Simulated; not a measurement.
CsBr with iodine replacing Br: gradients before and after relaxing the atoms

Start: a supercell of CsBr (CsCl type, Pm-3m) built from a Materials Project structure (computed, not necessarily an observed phase), with all atoms left at the host's positions.

Space group Fm-3m (No. 225); a = 17.3025 Å.

```
site  Wyckoff  site symmetry       x       y       z
 Cs1      32f            .3m  0.3750  0.8750  0.8750
 Cs6      32f            .3m  0.6250  0.1250  0.3750
   I       4b           m-3m  0.5000  0.0000  0.0000
Br18      24d           m.mm  0.5000  0.2500  0.2500
Br21       8c           -43m  0.7500  0.2500  0.2500
Br24      24e           4m.m  0.7500  0.5000  0.5000
Br28       4a           m-3m  0.0000  0.5000  0.5000
```

One atom of each set is listed; the run and its k-mesh use a cell of 32 atoms with edges of 12.23, 12.23, 12.23 Å.

Method: Kohn–Sham DFT, PBE, plane waves and PAW, scalar-relativistic, 420 eV cutoff, Γ-centred 2×2×2 k-points, Fermi–Dirac smearing 0.01 eV.

The largest force at the start is 0.16 eV/Å. Relaxing the ions at fixed cell moves them by 0.049 Å at most (atom 1, Cs) and 0.025 Å rms.

| site | moved (Å) | first shell before | first shell after | V_zz before (10²¹ V/m²) | η before |
| --- | --- | --- | --- | --- | --- |
| Cs1 | 0.049 | 1 I at 3.75 Å, 7 Br at 3.75 Å | 7 Br at 3.70–3.76 Å, 1 I at 3.80 Å | -0.48 | 0.00 |
| Cs6 | 0.003 | 8 Br at 3.75 Å | 8 Br at 3.74–3.75 Å | -0.022 | 0.00 |
| I | 0.000 | 8 Cs at 3.75 Å | 8 Cs at 3.80 Å | 0.00 | – |
| Br18 | 0.000 | 8 Cs at 3.75 Å | 8 Cs at 3.73–3.75 Å | -0.039 | 0.08 |
| Br24 | 0.003 | 8 Cs at 3.75 Å | 8 Cs at 3.75–3.76 Å | 0.072 | 0.00 |

Problem. How do the gradients change?

Solution. 

```
site  V_zz after  η after  change of V_zz
 Cs1       -0.61     0.00           -0.13
 Cs6        0.15     0.00           +0.17
   I        0.00        –            0.00
Br18       -0.35     0.49               –
Br24       -0.24     0.00           -0.31
```

The largest change of V_zz along a kept axis is on Br24, from 0.072 to -0.24. V_zz changes sign on Br24 (same axis), Cs6 (same axis). On Br18 the largest principal value lies along another axis in the second run, so the two V_zz can't be compared directly. Other sites without a gradient aren't listed.

The defect repeats with the cell of 32 atoms, so it feels its images: sites between two images don't show the values beside a lone defect, and zeros or small values of η there can come from the images' arrangement. Without spin–orbit coupling the gradients at and beside I can be off by some per cent, at some sites by more.
Before: The neighbours have not yet relaxed around the defect (largest force 0.16 eV/Å), so a real crystal will differ.
After: The relaxation keeps the site symmetry m-3m of the start, so the impurity can't leave its site; a start off the site could end lower.

Run times: of two timed runs behind this (inputs of 32 atoms), the shorter needed 77 s of wall time and the longer 1.8 min, on one thread of Arm Neoverse V2. Launch command: `dft run input.yaml --threads 1 --pin off --max-ram 3072MiB --backend cpu --events-out ev --progress --plain --runs-dir out`. The machines were shared with other jobs. The program was a development build.
